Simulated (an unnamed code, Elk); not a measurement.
# Band table of InSb

```
In Sb
1.0
     2.91900    0.00000    0.00000
     0.00000    5.61800    0.00000
     0.00000    0.00000    3.06600
In Sb
1 1
Direct
  0.00000 0.00000 0.00000
  0.00000 0.50000 0.75000
```

Atom numbers follow the list: In1, Sb2.

The cell comes from COD entry 1540804, which wasn't checked; take it as a given geometry. Its inner coordinates are ideal values, not refined ones.

No spin–orbit coupling, which matters for the heavy atoms here.

Theory: DFT, PBE, all-electron APW+lo, Dirac cores, scalar-relativistic bands (Elk 11.2.3 with local patches).

Sampling and basis: a Γ-centred 10×5×9 k mesh, Fermi–Dirac smearing of 0.0272 eV, R·Kmax = 8 on the mean sphere radius, lmax = 10, no spin polarisation; the unnamed code's LAPW agrees with Elk's plain run of this crystal in finding no gap (where the two part, Elk's levels and gaps are left out).

Path points, in fractions of the reciprocal vectors: Γ (0.000, 0.000, 0.000), X (0.500, 0.000, 0.000), S (0.500, 0.500, 0.000), Y (0.000, 0.500, 0.000), Z (0.000, 0.000, 0.500), U (0.500, 0.000, 0.500), R (0.500, 0.500, 0.500), T (0.000, 0.500, 0.500). Levels in eV from the Fermi level; bands 9 to 25, counted from the lowest band of the run. The gap is zero.

```
# k(1/Å) point b9 b10 b11 b12 b13 b14 b15 b16 b17 b18 b19 b20 b21 b22 b23 b24 b25
0.000 Γ -15.17 -14.94 -14.50 -14.42 -14.32 -12.51 -6.79 -5.36 3.69 5.02 6.41 7.19 8.99 10.65 10.87 11.69 12.04
0.179 - -15.12 -14.93 -14.50 -14.44 -14.34 -12.39 -6.67 -5.23 3.53 3.82 6.56 7.32 9.09 10.21 11.05 11.24 12.07
0.359 - -15.02 -14.88 -14.51 -14.49 -14.39 -12.02 -6.31 -4.86 1.14 4.19 6.53 7.08 7.65 8.82 11.13 11.69 12.48
0.538 - -14.95 -14.75 -14.61 -14.48 -14.46 -11.41 -5.69 -4.29 -1.22 4.17 4.76 6.47 7.60 8.58 11.79 12.16 13.03
0.718 - -14.91 -14.70 -14.57 -14.53 -14.47 -10.58 -4.79 -3.58 -3.33 1.89 4.74 5.47 8.41 9.38 12.33 12.83 13.10
0.897 - -14.89 -14.76 -14.59 -14.47 -14.44 -9.63 -5.08 -3.59 -2.92 -0.16 3.45 6.14 9.34 10.21 12.17 12.30 13.64
1.076 X -14.89 -14.79 -14.61 -14.47 -14.39 -9.08 -5.90 -2.62 -2.47 -1.58 2.93 6.44 9.98 10.60 11.58 11.88 14.00
1.263 - -14.89 -14.79 -14.61 -14.47 -14.39 -9.06 -5.80 -3.91 -1.94 -0.78 3.57 6.42 8.93 10.33 11.39 12.00 12.23
1.449 - -14.88 -14.79 -14.60 -14.47 -14.37 -9.02 -5.58 -4.79 -2.57 1.31 5.06 6.17 6.64 9.37 10.62 11.85 12.36
1.635 S -14.88 -14.79 -14.60 -14.47 -14.36 -8.99 -5.44 -5.11 -2.88 3.23 4.25 6.42 6.67 7.48 10.90 11.87 12.02
1.815 - -14.88 -14.77 -14.58 -14.47 -14.41 -9.48 -5.86 -4.69 -1.89 2.82 3.76 6.12 7.36 8.17 10.46 10.83 12.72
1.994 - -14.90 -14.71 -14.54 -14.53 -14.48 -10.37 -6.95 -3.01 -0.20 2.18 2.86 5.46 8.88 9.28 9.62 10.35 11.98
2.174 - -14.94 -14.70 -14.62 -14.49 -14.46 -11.17 -7.85 -0.93 0.63 2.03 2.80 4.76 8.66 8.97 10.83 11.48 11.85
2.353 - -15.02 -14.83 -14.53 -14.50 -14.39 -11.77 -8.50 0.30 1.10 1.70 4.19 4.97 7.97 8.51 10.90 13.16 13.27
2.532 - -15.12 -14.88 -14.50 -14.45 -14.33 -12.14 -8.88 0.00 0.91 3.82 3.87 7.41 7.54 8.16 10.66 11.21 13.69
2.712 Y -15.16 -14.89 -14.51 -14.42 -14.31 -12.26 -9.00 -0.11 0.79 3.69 5.37 7.37 7.86 9.20 9.78 10.51 12.02
2.898 - -15.17 -14.90 -14.51 -14.42 -14.31 -12.34 -8.64 -2.06 2.90 3.73 5.27 6.95 8.45 9.51 9.82 10.70 12.19
3.085 - -15.17 -14.93 -14.50 -14.42 -14.32 -12.46 -7.69 -4.10 3.67 5.10 5.53 6.59 9.01 10.21 10.22 11.24 12.59
3.271 Γ -15.17 -14.94 -14.50 -14.42 -14.32 -12.51 -6.79 -5.36 3.69 5.02 6.41 7.19 8.99 10.65 10.87 11.69 12.04
3.442 - -15.15 -14.92 -14.52 -14.42 -14.33 -12.41 -6.68 -5.24 2.28 5.13 6.86 7.11 8.98 10.16 10.36 10.79 11.87
3.612 - -15.12 -14.85 -14.57 -14.41 -14.36 -12.08 -6.37 -4.89 0.11 5.29 5.46 6.42 9.10 9.51 11.19 11.53 12.59
3.783 - -15.08 -14.73 -14.64 -14.41 -14.40 -11.56 -5.86 -4.33 -1.94 3.18 4.91 5.97 9.29 9.99 11.80 12.21 14.01
3.954 - -15.06 -14.71 -14.62 -14.45 -14.40 -10.86 -5.29 -3.64 -3.58 1.16 3.36 6.58 9.97 10.58 12.44 12.74 14.73
4.125 - -15.04 -14.76 -14.53 -14.48 -14.40 -10.11 -5.67 -3.64 -2.96 -0.62 2.13 7.15 10.76 11.34 12.69 13.11 14.21
4.296 Z -15.03 -14.77 -14.49 -14.49 -14.40 -9.72 -6.20 -2.90 -2.63 -1.73 1.62 7.40 11.18 11.98 12.60 12.69 14.27
4.475 - -14.98 -14.77 -14.52 -14.48 -14.42 -9.60 -6.08 -2.78 -2.51 -1.59 1.74 6.05 10.13 11.30 12.64 13.23 13.92
4.654 - -14.84 -14.76 -14.60 -14.48 -14.45 -9.24 -5.73 -2.45 -2.14 -1.19 2.09 3.70 7.69 10.50 11.13 12.11 12.16
4.834 - -14.74 -14.71 -14.68 -14.57 -14.39 -8.63 -5.16 -1.89 -1.58 -0.58 1.35 2.65 5.48 8.11 9.31 10.02 11.32
5.013 - -14.81 -14.73 -14.66 -14.57 -14.26 -7.80 -4.43 -1.13 -0.93 -0.89 0.31 3.42 3.58 5.92 7.58 8.19 9.45
5.192 - -14.88 -14.72 -14.72 -14.53 -14.13 -6.80 -3.69 -2.72 -0.25 -0.25 1.03 2.19 4.09 4.31 6.30 6.79 7.88
5.372 U -14.91 -14.74 -14.71 -14.52 -14.08 -6.14 -3.65 -3.32 0.04 0.19 1.40 1.77 3.17 4.88 5.79 6.21 7.09
5.558 - -14.91 -14.74 -14.71 -14.51 -14.08 -6.11 -3.60 -3.25 -0.73 0.12 1.09 2.74 2.93 5.22 5.60 6.68 8.17
5.745 - -14.91 -14.75 -14.71 -14.50 -14.08 -6.03 -3.49 -3.10 -1.54 -0.04 0.38 2.67 4.44 4.60 6.95 8.18 9.87
5.931 R -14.91 -14.75 -14.71 -14.49 -14.08 -5.99 -3.42 -3.00 -1.84 -0.13 0.07 2.61 4.13 5.95 7.40 9.78 10.37
6.110 - -14.88 -14.72 -14.71 -14.50 -14.13 -6.63 -3.31 -2.55 -2.49 -0.72 1.24 3.12 4.72 5.61 6.93 9.39 9.72
6.290 - -14.81 -14.73 -14.66 -14.55 -14.26 -7.61 -3.93 -3.59 -1.52 -0.69 2.85 4.39 5.12 6.06 6.13 8.59 8.88
6.469 - -14.75 -14.71 -14.66 -14.58 -14.38 -8.44 -4.60 -4.43 -2.30 1.45 3.37 5.16 6.01 6.19 7.93 8.00 8.23
6.649 - -14.83 -14.77 -14.60 -14.49 -14.43 -9.05 -5.14 -5.03 -2.92 2.98 3.65 4.67 7.12 7.47 8.51 8.55 10.13
6.828 - -14.97 -14.79 -14.52 -14.46 -14.42 -9.41 -5.48 -5.39 -3.31 2.66 3.96 6.27 6.93 7.30 10.81 10.83 12.45
7.007 T -15.03 -14.79 -14.49 -14.46 -14.40 -9.53 -5.60 -5.50 -3.44 2.54 3.84 6.84 7.17 7.60 12.46 12.68 13.24
```

Wall times with 2 atoms in the input: unnamed code, 2.2 min, on one thread (processor not recorded). Time covers all that its run computed. The unnamed code was a development build.
